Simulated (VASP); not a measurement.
Wanted: the native input for a VASP 6.6.1 run.

- Task: relaxation of cell and atoms
- Functional: PBE
- Dispersion: D3(BJ)
- Potentials or basis: VASP PAW PBE potentials, release 64 (Ga_d, As)
- Cutoff: 600 eV
- k mesh: 12 × 12 × 6
- Occupations: gaussian, width 0.1 eV
- Spin: no spin polarisation
- Further INCAR settings: ALGO = Normal; EDIFF = 1e-07; IBRION = 2; EDIFFG = -0.005; NSW = 90; ISIF = 3

The structure of GaAs lies in POSCAR:

```
GaAs
1.0
    3.9935904400      0.0000000000      0.0000000000
   -1.9967952200      3.4585507800      0.0000000000
    0.0000000000      0.0000000000      6.5861091900
Ga As
2 2
Direct
    0.3333333300      0.6666666700      0.9999841000
    0.6666666700      0.3333333300      0.4999841000
    0.3333333300      0.6666666700      0.3740159000
    0.6666666700      0.3333333300      0.8740159000
```

Measurements of this composition are mostly on another form, of space group No. 216.

These files were run (other wordings do the same):

INCAR

```
SYSTEM = GaAs
PREC = Accurate
ENCUT = 600
EDIFF = 1E-7
ISMEAR = 0
SIGMA = 0.1
LREAL = .FALSE.
LASPH = .TRUE.
NELM = 100
ALGO = Normal
ISIF = 3
LWAVE = .FALSE.
LCHARG = .FALSE.
GGA = PE
IVDW = 12
IBRION = 2
NSW = 90
EDIFFG = -0.005
```

KPOINTS

```
regular mesh
0
G
  12 12 6
  0 0 0
```

Potentials or basis: VASP PAW PBE potentials, release 64 (Ga_d, As).

Command:

```sh
$ cat potpaw_PBE.64/Ga_d/POTCAR potpaw_PBE.64/As/POTCAR > POTCAR
$ mpirun -np 1 vasp_std > vasp.out
```

It gave:

```
Relaxed volume                         : 22.91 Å³/atom
Relaxed cell                           : a = 4.003 Å, b = 4.003 Å, c = 6.602 Å, α = 90.00°, β = 90.00°, γ = 120.00°
Space group after relaxing (to 0.05 Å) : P6_3mc (No. 186)
Energy gained by relaxing              : 0.3 meV/atom
Ionic steps                            : 3
Pressure after relaxing                : 0.0 GPa
Largest force after relaxing           : 0.004 eV/Å
Band gap on the k mesh                 : 0.42 eV, direct
Dispersion energy per atom             : -0.319 eV
```

Wall time 2.4 min on 1 thread of Intel(R) Xeon(R) 6975P-C (Granite Rapids), with other jobs on the host, peak memory 0.36 GiB.
